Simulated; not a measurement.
## Two structures of BaTe under several functionals

Plane-wave DFT with scalar-relativistic PAW potentials (420 eV, r2SCAN 500 eV). Each structure was relaxed within its symmetry at each level.
A. F-43m, 2 atoms in the computed cell, a = 7.828 Å; sites (symmetry × multiplicity) Ba -43m × 4, Te -43m × 4
B. Fm-3m, 2 atoms in the computed cell, a = 7.067 Å; sites (symmetry × multiplicity) Ba m-3m × 4, Te m-3m × 4
(cells at PBE)

Problem. Does the choice of functional change which is lower?

Solution.
| level | E(B) − E(A) (meV/atom) | V(A) (Å³/atom) | V(B) (Å³/atom) |
| --- | --- | --- | --- |
| PBE | -271 | 59.96 | 44.11 |
| PBEsol | -334 | 57.28 | 41.79 |

No: at every level B is lower; the difference varies by 63 meV/atom between levels. Functionals that bind more strongly (LDA, PBEsol, a dispersion term) tend to favour the denser structure.

Cost: 4 timed runs behind this (inputs of 2 atoms) needed 2 to 22 s of wall time each, on 1 to 4 threads of Intel Xeon 6975P-C (Granite Rapids) or Intel Xeon Platinum 8488C (Sapphire Rapids), where recorded. Some hosts were shared with other jobs. The program was a development build.
